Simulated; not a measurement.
Run this with the Python package of the program (0.2.0) and show what comes out.

Contents of `srclf.cif`:
```cif
data_SrClF
_cell_length_a 4.125900
_cell_length_b 4.125900
_cell_length_c 6.957900
_cell_angle_alpha 90.00000
_cell_angle_beta 90.00000
_cell_angle_gamma 90.00000
_symmetry_space_group_name_H-M 'P 1'
_symmetry_Int_Tables_number 1
loop_
_symmetry_equiv_pos_as_xyz
'x, y, z'
loop_
_atom_site_label
_atom_site_type_symbol
_atom_site_fract_x
_atom_site_fract_y
_atom_site_fract_z
Sr1 Sr    0.500000    0.000000    0.201500
Sr2 Sr    0.000000    0.500000    0.798500
Cl3 Cl    0.500000    0.000000    0.642900
Cl4 Cl    0.000000    0.500000    0.357100
F5 F    0.000000    0.000000    0.000000
F6 F    0.500000    0.500000    0.000000
```

The script, `partial_srclf.py`:
```python
'''Densities of the top valence and bottom conduction bands of SrClF.'''

import itertools
import sys

import dft
from ase.io import read
import numpy as np

XC = 'pbesol'
KMESH = (5, 5, 3)
FILLING = 'fixed'

atoms = read('srclf.cif')
system = dft.Crystal.from_ase(atoms)

setup = system.calculation()
setup = setup.functional(XC).basis(19 * dft.Ha)
setup = setup.kpoints(*KMESH).occupations(FILLING)
setup = setup.band_densities([('v1', 'v1'), ('c1', 'c1')])
try:
    done = setup.run()
except dft.NonConvergedError as error:
    sys.exit(f'no convergence: {error}')
except dft.RefusalError as error:
    sys.exit(f'input refused: {error}')
summary = done.report
# share of each window within a sphere about each atom, summed on the grid
cell = np.asarray(done.lattice.cell_ang)
for names, window in zip([('v1', 'v1'), ('c1', 'c1')], done.band_densities().windows):
    density = window.outcome.density
    rho = density.channels[0].density_e_per_ang3
    axes = density.fft_grid_basis @ cell
    points = np.stack(np.meshgrid(*(np.arange(n) / n for n in rho.shape), indexing='ij'), axis=-1)
    print('bands', names, 'electrons', np.round(window.outcome.n_electrons, 3), 'peak', round(float(rho.max()), 3), 'e/A^3')
    for index, site in enumerate(done.lattice.sites):
        offset = points - np.asarray(site.position_ang) @ np.linalg.inv(axes)
        offset -= np.round(offset)
        distance = np.min([np.linalg.norm((offset + image) @ axes, axis=-1) for image in itertools.product((-1, 0, 1), repeat=3)], axis=0)
        print(f'   {index} {site.symbol:2s} {100 * rho[distance < 0.8].sum() / rho.sum():5.1f} % within 0.8 A')
```

```console
$ python partial_srclf.py
bands ('v1', 'v1') electrons [2.] peak 0.376 e/A^3
   0 Sr   0.3 % within 0.8 A
   1 Sr   0.3 % within 0.8 A
   2 Cl  18.0 % within 0.8 A
   3 Cl  18.0 % within 0.8 A
   4 F    2.9 % within 0.8 A
   5 F    2.9 % within 0.8 A
bands ('c1', 'c1') electrons [2.] peak 0.083 e/A^3
   0 Sr   4.2 % within 0.8 A
   1 Sr   4.2 % within 0.8 A
   2 Cl   2.4 % within 0.8 A
   3 Cl   2.4 % within 0.8 A
   4 F    1.2 % within 0.8 A
   5 F    1.2 % within 0.8 A
```

Notes:
- The structure is a deposited one; some such entries were measured under pressure or heat, so a shift against it needn't be the functional's error alone.
- The windows are summed over all k-points with every state counted as full, the empty ones too; where a window cuts a degenerate level its bands share the weight. Values near the nuclei depend on the potentials. Spheres that overlap count density twice, so shares are no populations.
- Wall time of the script: 5.8 s on 1 thread of Arm Neoverse V1, on a shared host, peak memory 0.48 GiB.
